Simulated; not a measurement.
# SnS (101): surface energy and levels, part 2 of 3

Aim: for SnS, compute energy, relaxation and work function or band edges of the (101) face.

DFT PBE, scalar-relativistic, plane waves, PAW. The steps go on from the part before.

## 4. The slab as cut, atoms at the bulk's places

The cell repeats along c, and a dipole correction in the vacuum removes the field between the copies.

Input file input.yaml:

```yaml
crystal:
  lattice:
    - [4.0232844607, 0.0, 0.0]
    - [0.0, 12.2816713556, 0.0]
    - [0.0, 0.0, 30.5449085199]
  atoms:
    - { symbol: S, position: [0.25, 0.5675627795, 0.2455401035] }
    - { symbol: S, position: [0.25, 0.0616290239, 0.2516708479] }
    - { symbol: Sn, position: [0.25, 0.7800138461, 0.2619705913] }
    - { symbol: Sn, position: [0.75, 0.4911254293, 0.2950049437] }
    - { symbol: Sn, position: [0.25, 0.2458144748, 0.297305313] }
    - { symbol: Sn, position: [0.75, 0.956926058, 0.3303396654] }
    - { symbol: S, position: [0.75, 0.6753108803, 0.3406394088] }
    - { symbol: S, position: [0.75, 0.1693771246, 0.3467701532] }
    - { symbol: S, position: [0.25, 0.4360327316, 0.3814366846] }
    - { symbol: S, position: [0.25, 0.9300989759, 0.387567429] }
    - { symbol: Sn, position: [0.25, 0.6484837982, 0.3978671724] }
    - { symbol: Sn, position: [0.75, 0.3595953814, 0.4309015248] }
    - { symbol: Sn, position: [0.25, 0.1142844268, 0.4332018941] }
    - { symbol: Sn, position: [0.75, 0.8253960101, 0.4662362465] }
    - { symbol: S, position: [0.75, 0.5437808323, 0.4765359899] }
    - { symbol: S, position: [0.75, 0.0378470767, 0.4826667343] }
    - { symbol: S, position: [0.25, 0.3045026836, 0.5173332657] }
    - { symbol: S, position: [0.25, 0.798568928, 0.5234640101] }
    - { symbol: Sn, position: [0.25, 0.5169537502, 0.5337637535] }
    - { symbol: Sn, position: [0.75, 0.2280653335, 0.5667981059] }
    - { symbol: Sn, position: [0.25, 0.9827543789, 0.5690984752] }
    - { symbol: Sn, position: [0.75, 0.6938659622, 0.6021328276] }
    - { symbol: S, position: [0.75, 0.4122507844, 0.612432571] }
    - { symbol: S, position: [0.75, 0.9063170287, 0.6185633154] }
    - { symbol: S, position: [0.25, 0.1729726357, 0.6532298468] }
    - { symbol: S, position: [0.25, 0.6670388801, 0.6593605912] }
    - { symbol: Sn, position: [0.25, 0.3854237023, 0.6696603346] }
    - { symbol: Sn, position: [0.75, 0.0965352855, 0.702694687] }
    - { symbol: Sn, position: [0.25, 0.851224331, 0.7049950563] }
    - { symbol: Sn, position: [0.75, 0.5623359142, 0.7380294087] }
    - { symbol: S, position: [0.75, 0.2807207364, 0.7483291521] }
    - { symbol: S, position: [0.75, 0.7747869808, 0.7544598965] }
basis:
  ecutwfc: 420
kpoints:
  mp_grid: { grid: [7, 3, 1] }
hamiltonian:
  xc: pbe
scf:
  occupations: { method: gaussian, width: 0.05 }
output:
  forces: true
  stress: true
  eigenvalues: true
  write_density: true
  write_potential: true
  elf: true
  volumetric_format: npy
efield:
  axis: 3
  dipole_correction: true
```

Command:

```console
$ dft run input.yaml --threads 4 --pin off --max-ram 10240MiB --backend cpu --events-out ev --progress --plain --runs-dir out
```

Output:

```text
Warning: RAYON_NUM_THREADS=4 ignored (pool sized by the plan → 4); use --threads N
Engine: dft, x86_64-unknown-linux-gnu
Pseudopotentials: kind: paw
Pseudopotential: S, paw, valence charge 6, recommended cutoff 420 eV (normal), S.paw
Pseudopotential: Sn, paw, valence charge 14, recommended cutoff 420 eV (normal), Sn.paw
Functional definition: PBE
  parameter kappa = 0.804
  parameter beta = 0.06672455060314922
  exchange = pbe_x(kappa = kappa, mu = beta*pi^2/3)
  correlation = pbe_c(beta = beta)
Crystal: 32 atoms, lattice volume = 1509.305 Å³
Basis set: ecut = 420 eV, 29583 PW (Γ), exchange–correlation on 54×180×432 points (8 copies of the dense FFT grid, shifted against one another)
Bands: 192, of which v1, the nominal top of the filled ones, is band 160 counted from 1 (159 counted from 0)
Symmetry: 2 space group operations
k-points: 8 of 21 (time reversal used)
Non-local potential: S, projectors of the file, l = 0: 2, l = 1: 2, l = 2: 2
Non-local potential: Sn, projectors of the file, l = 0: 2, l = 1: 2, l = 2: 2, l = 3: 2
PAW form: soft (Blöchl's): semilocal exchange-correlation on the pseudo side does not see the compensation charge
PAW one-centre angular grid: S, 110 points (default); XC on 64 Gauss nodes
PAW one-centre angular grid: Sn, 590 points (default); XC on 64 Gauss nodes
Initial density: superposition of atomic densities (neutral atoms: chi_scale 0, normalization atom), corrected by the library's trained network
Initial wavefunctions: pseudopotential atomic-orbital guess
Functional: x = pbe(κ = 0.804, μ = 0.2195149727645171), c = pbe(β = 0.06672455060314922)
SCF iter   1: F=—  HF=-110830.003708 eV  |F-HF|=—  |Δ(HF+E_count)|=         —  Δρ=2.15e-3  dr2=6.19e-1  ethr=1.77e-3  p=-0.000 e·Å  D=-3.00e-12 V/Å  ΔV_dip=0.00 eV  dr2_dipole=4.19e-7  V_vac-E_F(+/−)=5.29/5.29 eV  ⟨swp⟩=7.1  Hψ=6391  notcnv=0  defer=2
efield: sawtooth ramp at fractional position 0.9500 (placed from the atoms, in the widest stretch of the axis that holds none; the zero of the levels goes with the place), width 0.1000; the density the first Hamiltonian is built on has a dipole p = -0.000 e·Å; the dipole correction subtracts the counter field D = -3.00e-12 V/Å, which shifts the + side's vacuum level by +0.00 eV against the − side's; the planar-averaged density in the ramp window peaks in size at 1.2e-5 e/Å³
preconditioner: auto → LDOS  [metal: Δε(μ)=0.020 eV  Ē_g=15.855 eV  σ=0.050 eV  W_gap=0.22  n_scr=246 (ndim 8)  ℏωp=17.1 eV  f_vac=0.419  D(μ)=13.37/eV (n_scr^D=48)  β→1.0]
SCF iter   2: F=—  HF=-110829.960964 eV  |F-HF|=—  |Δ(HF+E_count)|=   4.27e-2  Δρ=1.80e-3  dr2=1.75e-1  ethr=1.94e-4  p=-0.000 e·Å  D=-5.25e-7 V/Å  ΔV_dip=0.00 eV  dr2_dipole=1.54e-6  V_vac-E_F(+/−)=5.24/5.24 eV  ⟨swp⟩=3.8  Hψ=3037  notcnv=0  defer=205
SCF iter   3: F=—  HF=-110829.952031 eV  |F-HF|=—  |Δ(HF+E_count)|=   8.93e-3  Δρ=1.40e-3  dr2=1.61e-1  ethr=5.48e-5  p=0.000 e·Å  D=4.58e-7 V/Å  ΔV_dip=-0.00 eV  dr2_dipole=1.25e-7  V_vac-E_F(+/−)=5.25/5.25 eV  ⟨swp⟩=2.4  Hψ=2586  notcnv=0  defer=205
SCF iter   4: F=—  HF=-110829.931825 eV  |F-HF|=—  |Δ(HF+E_count)|=   2.02e-2  Δρ=7.06e-4  dr2=4.30e-2  ethr=5.03e-5  p=0.000 e·Å  D=1.64e-6 V/Å  ΔV_dip=-0.00 eV  dr2_dipole=3.16e-8  V_vac-E_F(+/−)=5.25/5.25 eV  ⟨swp⟩=2.0  Hψ=1819  notcnv=0  defer=205
SCF iter   5: F=—  HF=-110829.927995 eV  |F-HF|=—  |Δ(HF+E_count)|=   3.83e-3  Δρ=4.47e-4  dr2=1.34e-2  ethr=1.34e-5  p=0.000 e·Å  D=1.67e-6 V/Å  ΔV_dip=-0.00 eV  dr2_dipole=1.18e-7  V_vac-E_F(+/−)=5.24/5.24 eV  ⟨swp⟩=2.0  Hψ=1643  notcnv=0  defer=205
SCF iter   6: F=—  HF=-110829.927050 eV  |F-HF|=—  |Δ(HF+E_count)|=   9.44e-4  Δρ=2.20e-4  dr2=2.71e-3  ethr=4.19e-6  p=0.000 e·Å  D=2.24e-6 V/Å  ΔV_dip=-0.00 eV  dr2_dipole=2.17e-8  V_vac-E_F(+/−)=5.25/5.25 eV  ⟨swp⟩=2.0  Hψ=1742  notcnv=0  defer=205
SCF iter   7: F=—  HF=-110829.926997 eV  |F-HF|=—  |Δ(HF+E_count)|=   5.36e-5  Δρ=9.18e-5  dr2=4.96e-4  ethr=8.48e-7  p=0.000 e·Å  D=1.10e-6 V/Å  ΔV_dip=-0.00 eV  dr2_dipole=5.39e-9  V_vac-E_F(+/−)=5.25/5.25 eV  ⟨swp⟩=2.0  Hψ=1798  notcnv=0  defer=205
SCF iter   8: F=—  HF=-110829.927020 eV  |F-HF|=—  |Δ(HF+E_count)|=   2.32e-5  Δρ=3.11e-5  dr2=4.59e-5  ethr=1.55e-7  p=0.000 e·Å  D=6.13e-7 V/Å  ΔV_dip=-0.00 eV  dr2_dipole=9.95e-10  V_vac-E_F(+/−)=5.26/5.26 eV  ⟨swp⟩=2.0  Hψ=1816  notcnv=0  defer=205
SCF iter   9: F=—  HF=-110829.927788 eV  |F-HF|=—  |Δ(HF+E_count)|=   7.68e-4  Δρ=1.46e-5  dr2=8.36e-6  ethr=1.43e-8  p=0.000 e·Å  D=3.00e-7 V/Å  ΔV_dip=-0.00 eV  dr2_dipole=8.32e-10  V_vac-E_F(+/−)=5.26/5.26 eV  ⟨swp⟩=2.0  Hψ=2623  notcnv=0  defer=205
SCF iter  10: F=—  HF=-110829.927789 eV  |F-HF|=—  |Δ(HF+E_count)|=   1.76e-6  Δρ=4.98e-6  dr2=7.70e-7  ethr=2.61e-9  p=0.000 e·Å  D=1.28e-7 V/Å  ΔV_dip=-0.00 eV  dr2_dipole=3.89e-12  V_vac-E_F(+/−)=5.26/5.26 eV  ⟨swp⟩=2.0  Hψ=1841  notcnv=0  defer=205
SCF iter  11: F=—  HF=-110829.927790 eV  |F-HF|=—  |Δ(HF+E_count)|=   2.95e-7  Δρ=2.41e-6  dr2=2.03e-7  ethr=2.41e-10  p=0.000 e·Å  D=9.91e-8 V/Å  ΔV_dip=-0.00 eV  dr2_dipole=1.13e-10  V_vac-E_F(+/−)=5.26/5.26 eV  ⟨swp⟩=2.0  Hψ=2443  notcnv=0  defer=205
SCF iter  12: F=-110829.927790 eV  HF=-110829.927790 eV  |F-HF|=8.63e-9  |Δ(HF+E_count)|=   5.83e-8  Δρ=1.31e-6  dr2=5.47e-8  ethr=3.13e-11  p=0.000 e·Å  D=5.23e-8 V/Å  ΔV_dip=-0.00 eV  dr2_dipole=4.13e-11  V_vac-E_F(+/−)=5.26/5.26 eV  ⟨swp⟩=18.8  Hψ=13520  notcnv=0
SCF 1 converged in 12 iterations: F = -110829.927790 eV  dr2 = 5.47e-8
WARN: The output density's exchange-correlation potential varies sharply where the density is thin. Do not read a vacuum level from v_tot or v_xc, or from such a field of the output density. On a cell that repeats whose density bears no net charge and no dipole along the vacuum's axis use v_es (v_loc + v_h of the components); under efield.dipole_correction with no amplitude use v_es + v_field, which holds any external_charges[].barrier, or the levels of the report's work_function block, which leave it out; under a non-zero efield.amplitude the vacuum is tilted and has no level; on a cell that repeats and bears such a dipole with no correction it is tilted too, and efield.dipole_correction with no amplitude gives each side of its ramp a level where efield: is served; in a cell that repeats whose density bears a net charge (total_charge, or a fill off its count) it is curved and has none; of a slab under crystal.periodic whose density bears no net charge use v_es, which has a level on each side, short of where the two are joined; of another it falls or rises all the way out and has none; of a slab beside external_charges read slab_vacuum_level instead, which it has where they leave it neutral. The grid or the basis barely resolves most such structure, and the values can differ between equally converged runs; as a rule a tighter scf.convergence.dr2_threshold does not remove it. Where the density itself ripples (under the LDA too) a higher basis.ecutwfc lessens it. The files hold the spikes' plane waves up to the density's cutoff. Files: v_tot_of_output_density and the like, and their columns of v_z.tsv (output.write_potential); v_xc_of_output_density and the like, and their columns of v_comp_z.tsv (output.write_potential_components). Measured: with its Gaussian average of σ = 0.25 Å subtracted twice, the exchange-correlation potential is over 0.1 eV at 1 of the grid points where the equally averaged density (valence and model cores) is under 1e-3 e/Å³, and 0.141 eV at the most among them, at an averaged density of 4.0e-9 e/Å³. See output.write_potential in the manual, Limitations
SCF converged after 12 iterations
Free energy (F): -110829.927790 eV
Harris-Foulkes:  -110829.927790 eV  (|F-HF|=8.63e-9)
Internal energy: -110829.905614 eV  (E = F + TS)
E sigma→0 (E₀):  -110829.916702 eV
Entropy (-TS):   -0.022176 eV (-0.693 meV/atom)
Fermi energy:    1.715429 eV
Dipole field:    D = -0.000003 V/Å  (p = -0.000026 e·Å, saw-weighted, corrected)
Work function:   Φ+ = 5.2569 eV   Φ− = 5.2568 eV
Levels:          The Fermi level and band energies are counted from a zero that moves with the ramp; work functions are not
--- Per-component energies (eV) ---
  E_band       = -3700.145956
  E_kinetic    = 4642.963431
  E_local      = -219794.506948  (includes V_loc(G=0)·N_el)
  E_nonlocal   = -66.496873
  E_hartree    = 110066.416645
  E_xc         = -7667.001292
  E_vxc        = -2918.930677  (∫ρ·V_xc dr)
  E_paw        = -75744.352680  (= ΣΔE_a)
  E_vpaw       = -5696.026335  (= ΣTr[D̂ρ^β])
  E_aug_tail   = 0.000020  (compensation charges beyond the density's cutoff)
  E_efield     = 0.000000  (sawtooth field / dipole correction)
  E_vefield    = 0.000000  (∫n·V_field dr)
  E_ewald      = 77733.072083
  E_smearing   = -0.022176  (= −TS)
  E_closure    = -0.000000  (closes the sum)
  Σ components = -110829.927790   (vs F -110829.927790, Δ=0.00e0)
--- Forces (eV/Å), atoms counted from 1 ---
  atom   1  S      0.00000000     0.48481924     0.14748696
  atom   2  S      0.00000000     0.25192874     0.84491312
  atom   3  Sn    -0.00000000    -0.32825361     0.24445927
  atom   4  Sn     0.00000000     0.09782596    -0.18197252
  atom   5  Sn    -0.00000000    -1.24259121    -0.47983615
  atom   6  Sn     0.00000000     0.45789554    -0.87224982
  atom   7  S      0.00000000     0.13113019    -0.13168351
  atom   8  S      0.00000000     0.10255791     0.21835811
  atom   9  S      0.00000000     0.10791687    -0.13843795
  atom  10  S      0.00000000     0.03451804     0.24018334
  atom  11  Sn    -0.00000000    -0.05786584     0.16313456
  atom  12  Sn    -0.00000000    -0.08918628     0.03514532
  atom  13  Sn    -0.00000000    -0.04084324    -0.11773280
  atom  14  Sn     0.00000000     0.08113596    -0.04424315
  atom  15  S      0.00000000     0.04551149     0.00744974
  atom  16  S     -0.00000000    -0.05528813     0.11269145
  atom  17  S      0.00000000     0.05528678    -0.11269132
  atom  18  S      0.00000000    -0.04551070    -0.00745182
  atom  19  Sn    -0.00000000    -0.08113659     0.04424446
  atom  20  Sn     0.00000000     0.04084553     0.11773347
  atom  21  Sn     0.00000000     0.08918668    -0.03514312
  atom  22  Sn     0.00000000     0.05786549    -0.16313399
  atom  23  S     -0.00000000    -0.03451905    -0.24018418
  atom  24  S     -0.00000000    -0.10791598     0.13843630
  atom  25  S     -0.00000000    -0.10255993    -0.21835789
  atom  26  S     -0.00000000    -0.13112992     0.13168401
  atom  27  Sn    -0.00000000    -0.45789285     0.87224994
  atom  28  Sn     0.00000000     1.24259135     0.47983534
  atom  29  Sn    -0.00000000    -0.09782558     0.18197157
  atom  30  Sn     0.00000000     0.32825312    -0.24445813
  atom  31  S     -0.00000000    -0.25192904    -0.84491172
  atom  32  S     -0.00000000    -0.48481977    -0.14748687
  max |Σ_I F_I| component: 2.05e-6 eV/Å
--- Stress (GPa, compression-positive) ---
       -0.719738      -0.000000       0.000000
       -0.000000      -1.327092       0.032507
        0.000000       0.032507      -0.375271
  P = ⅓ Tr σ = -0.8074 GPa (-8.074 kbar)
--- Band table (eV; the first three rows and the last of 8) ---
  k-point 0: bands = ["-20.4041", "-20.4041", "-20.3797", "-20.3797", "-20.3234", "-20.3234", "-20.2592", "-20.2592", "-20.2454", "-20.2454", "-19.7381", "-19.7381", "-19.7300", "-19.7299", "-19.7021", "-19.7018", "-19.6818", "-19.6817", "-19.6763", "-19.6761", "-19.6581", "-19.6578", "-19.6562", "-19.6562", "-19.6509", "-19.6504", "-19.6437", "-19.6428", "-19.6412", "-19.6405", "-19.6371", "-19.6370", "-19.6203", "-19.6197", "-19.6176", "-19.6159", "-19.6092", "-19.6085", "-19.6028", "-19.6027", "-19.5953", "-19.5953", "-19.5935", "-19.5929", "-19.5909", "-19.5908", "-19.5895", "-19.5892", "-19.5845", "-19.5838", "-19.5761", "-19.5755", "-19.5657", "-19.5644", "-19.5379", "-19.5363", "-19.5138", "-19.5138", "-19.5112", "-19.5096", "-19.4846", "-19.4846", "-19.4675", "-19.4675", "-19.4500", "-19.4500", "-19.4387", "-19.4387", "-19.4295", "-19.4295", "-19.3923", "-19.3923", "-19.3907", "-19.3907", "-19.3037", "-19.3037", "-19.2923", "-19.2923", "-19.2768", "-19.2768", "-11.8662", "-11.7269", "-11.5450", "-11.5051", "-11.3141", "-11.2383", "-11.0544", "-10.8690", "-10.7572", "-10.7403", "-10.7113", "-10.6362", "-10.4964", "-10.3922", "-9.1035", "-9.1031", "-6.0815", "-6.0797", "-5.8851", "-5.7799", "-5.6310", "-5.4064", "-5.0287", "-4.9347", "-4.8945", "-4.6408", "-4.5745", "-4.4352", "-4.0772", "-3.8587", "-3.6632", "-3.2272", "-2.8856", "-2.6397", "-2.0927", "-1.7482", "-1.5919", "-1.5198", "-1.4326", "-1.4062", "-1.3861", "-1.3050", "-1.2140", "-1.1460", "-1.0841", "-0.9729", "-0.9434", "-0.9323", "-0.8976", "-0.8593", "-0.8231", "-0.6663", "-0.6559", "-0.5311", "-0.4663", "-0.4439", "-0.3760", "-0.2801", "-0.2337", "-0.1959", "-0.1761", "-0.1694", "-0.1452", "0.2207", "0.2256", "0.4058", "0.6125", "0.6667", "0.7151", "0.9185", "0.9962", "1.0601", "1.1014", "1.1340", "1.2248", "1.2294", "1.4072", "1.5299", "1.7659", "1.7664", "2.4797", "2.5954", "2.8012", "3.1478", "3.3274", "3.3472", "3.4926", "3.5828", "3.6029", "3.8078", "3.8646", "3.9390", "4.0288", "4.2491", "4.2608", "4.2805", "4.3107", "4.4443", "4.4751", "4.5710", "4.6215", "4.6936", "4.7059", "4.7491", "4.7591", "5.0316", "5.2243", "5.2672", "5.3984", "5.4731", "5.6123", "5.6294"]
[... 3 lines left out ...]
```

Run time: 1.7 min. Hardware: 4 threads of Intel Xeon Platinum 8259CL at 2.50GHz (Skylake/Cascade Lake), shared host; peak memory 5.6 GiB.

Read from this run: work function 5.26 eV.

Plane-averaged electrostatic potential energy of an electron across the slab, counted from the Fermi level:

(z (Å), V (eV)): (1.70, 5.26), (2.26, 5.26), (2.83, 5.26), (3.39, 5.26), (3.96, 5.26), (4.53, 5.25), (5.09, 5.24), (5.66, 5.18), (6.22, 4.85), (6.79, 3.10), (7.35, -1.15), (7.92, -1.68), (8.48, -1.78), (8.77, -0.79), (9.33, -0.95), (9.90, -2.08), (10.46, -2.33), (11.03, -1.82), (11.60, -2.38), (12.16, -2.01), (12.73, -1.79), (13.29, -0.23), (13.86, -2.15), (14.42, -2.14), (14.99, -2.16), (15.56, -2.16), (16.12, -2.14), (16.69, -2.15), (17.25, -0.23), (17.82, -1.79), (18.38, -2.01), (18.95, -2.38), (19.51, -1.82), (20.08, -2.33), (20.65, -2.08), (21.21, -0.95), (21.78, -0.79), (22.06, -1.78), (22.63, -1.68), (23.19, -1.15), (23.76, 3.10), (24.32, 4.85), (24.89, 5.18), (25.45, 5.24), (26.02, 5.25), (26.59, 5.26), (27.15, 5.26), (27.72, 5.26), (28.28, 5.26), (28.85, 5.26)

Density in a lattice plane of the grid's cell (edges 12.28 and 30.54 Å, at 0.250 of the third edge), which holds S and Sn.

Values in e/Å³, 12 rows by 6 columns:
```
0.00 0.00 0.00 0.00 0.00 0.00
0.00 0.00 0.00 0.00 0.00 0.00
0.01 0.01 0.03 0.04 0.02 0.12
0.03 1.00 2.82 0.14 0.52 0.24
5.61 0.04 0.03 0.10 0.04 0.06
0.04 0.05 1.04 0.39 0.05 0.77
0.37 1.23 0.09 0.20 3.13 0.12
0.06 0.10 0.11 0.07 0.05 0.03
0.88 0.26 0.05 0.73 0.42 1.69
0.00 0.00 0.00 0.00 0.00 0.00
0.00 0.00 0.00 0.00 0.00 0.00
0.00 0.00 0.00 0.00 0.00 0.00
```
Columns run along the first of these edges and rows up along the second, over one cell in 6 and 12 even steps from the bottom left corner. Atoms in the plane (fractional): S at (0.57, 0.25), S at (0.06, 0.25), Sn at (0.78, 0.26), Sn at (0.25, 0.30), S at (0.44, 0.38), S at (0.93, 0.39), Sn at (0.65, 0.40), Sn at (0.11, 0.43), S at (0.30, 0.52), S at (0.80, 0.52), Sn at (0.52, 0.53), Sn at (0.98, 0.57), S at (0.17, 0.65), S at (0.67, 0.66), Sn at (0.39, 0.67), Sn at (0.85, 0.70).

ELF in the same plane.

Values, 12 rows by 6 columns:
```
0.00 0.00 0.00 0.00 0.00 0.00
0.00 0.00 0.00 0.00 0.00 0.00
0.05 0.02 0.05 0.15 0.03 0.20
0.03 0.48 0.18 0.32 0.10 0.30
0.08 0.05 0.03 0.40 0.05 0.09
0.03 0.10 0.80 0.25 0.10 0.82
0.64 0.37 0.16 0.54 0.21 0.38
0.09 0.14 0.20 0.17 0.06 0.03
0.85 0.62 0.54 0.83 0.62 0.32
0.05 0.05 0.00 0.14 0.03 0.01
0.00 0.00 0.00 0.00 0.00 0.00
0.00 0.00 0.00 0.00 0.00 0.00
```
Columns run along the first of these edges and rows up along the second, over one cell in 6 and 12 even steps from the bottom left corner. Atoms in the plane (fractional): S at (0.57, 0.25), S at (0.06, 0.25), Sn at (0.78, 0.26), Sn at (0.25, 0.30), S at (0.44, 0.38), S at (0.93, 0.39), Sn at (0.65, 0.40), Sn at (0.11, 0.43), S at (0.30, 0.52), S at (0.80, 0.52), Sn at (0.52, 0.53), Sn at (0.98, 0.57), S at (0.17, 0.65), S at (0.67, 0.66), Sn at (0.39, 0.67), Sn at (0.85, 0.70).

Both are smooth fields of the valence electrons: close to the nuclei they are not physical.

Maxima of ELF outside the ion cores: 0.93 beside S, off the lines to its neighbours, 0.9 Å from S; 0.88 in the shell around S, 0.8 Å from S; 0.70 beside Sn, off the lines to its neighbours, 1.5 Å from Sn.

(Part 2 of 3 ends here.)
